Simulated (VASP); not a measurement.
Runs of VASP 6.6.1 on LaCoO3. It takes space group R-3c (No. 167, trigonal). The conventional cell has a = 5.613 Å, b = 5.613 Å, c = 13.135 Å, α = 90.00°, β = 90.00°, γ = 120.00°. Around La (site symmetry 32) lie 9 O at 2.42 to 2.75 Å. Co (site symmetry -3) has 6 O at 1.99 Å as nearest neighbours. Around O (site symmetry 2) lie 2 Co at 1.99 Å. 

```tsv
task	cell	cutoff (eV)	k mesh for the DOS	occupations for the DOS	gap on the mesh (eV)	pressure (GPa)	moment (μB)
relaxation of cell and atoms	relaxed	600	-	-	1.11	0.0	0.00
density of states	R-3c, 11.94 Å³/atom	520	9 × 9 × 9	tetrahedron	-	-	0.00
single point	R-3c, 11.02 Å³/atom	600	-	-	1.07	15.0	0.00
band structure	R-3c, 11.94 Å³/atom	520	-	-	1.11	(a)	0.00
```

Alike in all rows: level PBE+U; potentials or basis VASP PAW PBE potentials, release 64 (La, Co, O); spin collinear, ferromagnetic start; Co d U = 3.3 eV; k mesh 6 × 6 × 6; smearing gaussian 0.03 eV.

Problem. Fill in the values left out.

Solution. (a) 0.2.

Caveats: spin-orbit coupling is left out, which moves the levels of the heavy elements (some runs).

A k mesh can miss the band edges, and the runs leave out spin-orbit coupling on La.

Time and hardware: 4 timed runs behind this (inputs of 10 atoms) needed 3.2 to 7.1 min of wall time each, on 4 MPI ranks of AMD EPYC 9R45 (Zen 5). Among them: PBE+U single point, 3.2 min; PBE+U cell relaxation, 6.3 min; PBE+U band structure, 7.1 min. This isn't a like-for-like benchmark. The hosts were shared with other jobs, which can slow a run.
